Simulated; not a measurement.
Na₂PdC₂ (P-3m1) from a database structure, relaxed with r2SCAN, was run in a plane-wave code under altered settings. All numbers are computed, without spin polarisation but where a row says otherwise.

```yaml
crystal:
  lattice:
    - [4.43674, 0.00000, 0.00000]
    - [-2.21837, 3.84233, 0.00000]
    - [0.00000, 0.00000, 5.25260]
  atoms:
    - { symbol: Na, position: [0.33333, 0.66667, 0.71890] }
    - { symbol: Na, position: [0.66667, 0.33333, 0.28110] }
    - { symbol: Pd, position: [0.00000, 0.00000, 0.00000] }
    - { symbol: C, position: [0.00000, 0.00000, 0.61982] }
    - { symbol: C, position: [0.00000, 0.00000, 0.38018] }
```

The base run's other keys:
```yaml
kpoints:
  mp_grid: { grid: [6, 6, 2] }
hamiltonian:
  xc: hse06
scf:
  occupations: { method: fixed }
  n_extra_bands: 5
```

It takes 17 iterations with 1763 plane waves at 420 eV and 14 k points, and leaves a mean stress of +0.93 GPa. The gap over this mesh is 1.448 eV. It ran on 4 threads of AMD EPYC (Zen 3), with other jobs on the host.

Outcomes, with energy and stress as changes against the base:
```
                                 setting            outcome  ΔF (meV/atom)  Δ mean stress (GPa)  gap on the mesh (eV)  iterations  wall time
PBE hybrid, exx coeff 0.3, omega 0.5 1/Å          converged              –                  0.0                 1.136          17       39 s
  kpoints.mp_grid.shift: [0.5, 0.5, 0.5]  converged, warned            -84                 -1.3                 2.997          16       57 s
```
A dash marks a value that wasn't obtained or can't be compared. Stress is positive in compression. Its mean hides that meshes of lower symmetry stress the axes unequally. The base took 34 s. The base's mesh is coarse for a hybrid, so its own values aren't converged.

- PBE hybrid, exx coeff 0.3, omega 0.5 1/Å. That is 30 % exact exchange, screened with ω = 0.5 1/Å, against HSE06's 25 % screened at 0.208 1/Å. The mean stress moves by 0.0 GPa and the gap on the mesh by -0.312 eV (to 1.136). Totals of different functionals aren't comparable.
- kpoints.mp_grid.shift: [0.5, 0.5, 0.5]. The free energy moves by -84 meV an atom, the mean stress by -1.3 GPa (single components by up to 4.7) and the gap on the mesh by +1.549 eV (to 2.997). The mesh breaks the crystal's symmetry, so the stress, and any force that symmetry no longer fixes, lose it too. The gap changes mostly because other points are sampled; a mesh that misses a band edge overestimates it. Warned: symmetry narrowed by mesh.

Spin-orbit coupling is left out.

The program warns that its thresholds are loose for a hybrid's stress.

The meshes of the hybrids are coarse, so their gaps aren't converged to the digits shown.
